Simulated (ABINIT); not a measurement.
# Li2O in ABINIT: convergence with pawecutdg

Input of the first run (pawecutdg 23 Ha); the others differ in this setting and in those tied to it:

Contents of run.abi:

```
# Pseudopotentials
pp_dirpath "./"
pseudos "O.GGA_PBE-JTH.xml, Li.GGA_PBE-JTH.xml"

# Structure
acell 6.2184632232 6.2184632232 6.2184632232
rprim
     0.0000000000     0.7071067812     0.7071067812
     0.7071067812     0.0000000000     0.7071067812
     0.7071067812     0.7071067812     0.0000000000
ntypat 2
znucl 8 3
natom 3
typat 1 2 2
xred
     0.0000000000     0.0000000000     0.0000000000
     0.2500000000     0.2500000000     0.2500000000
     0.7500000000     0.7500000000     0.7500000000

# Plane-wave basis
ecut 23.0
pawecutdg 23.0
pawxcdev 0

# k points
kptopt 1
ngkpt 10 10 10
nshiftk 1
shiftk 0.0 0.0 0.0

# Exchange and correlation
ixc 11

# Bands and occupations
nband 10
occopt 4
tsmear 0.05 eV

# SCF cycle
nstep 100
tolvrs 1.0e-9

# Output
iomode 3
prtwf 0
prtden 0
prteig 0
prtebands 0
```

Potentials or basis: JTH PAW PBE v2.0.

Command:

```bash
$ abinit run.abi > log 2>&1
```

The cell comes from a database or a generator and needn't be the stable form of this composition.

Hardware: 1 thread of Arm Neoverse V1, on a shared host.

| pawecutdg | energy less the tightest run (meV/atom) | SCF cycles | CPU time (s) | peak memory (GiB) |
| --- | --- | --- | --- | --- |
| 23 Ha | -0.18 | 11 | 17 | 0.09 |
| 27.6 | -0.14 | 11 | 17 | 0.09 |
| 34.5 | 0.04 | 11 | 17 | 0.09 |
| 41.4 | 0.01 | 11 | 17 | 0.1 |
| 50.6 | 0.01 | 11 | 17 | 0.1 |
| 62.1 | -0.01 | 11 | 17 | 0.1 |
| 75.9 | 0.00 | 11 | 18 | 0.11 |

Against the tightest run, the energy stays within 1 meV/atom from 23 Ha on. The tightest run that finished is the yardstick and may itself not be fully converged.
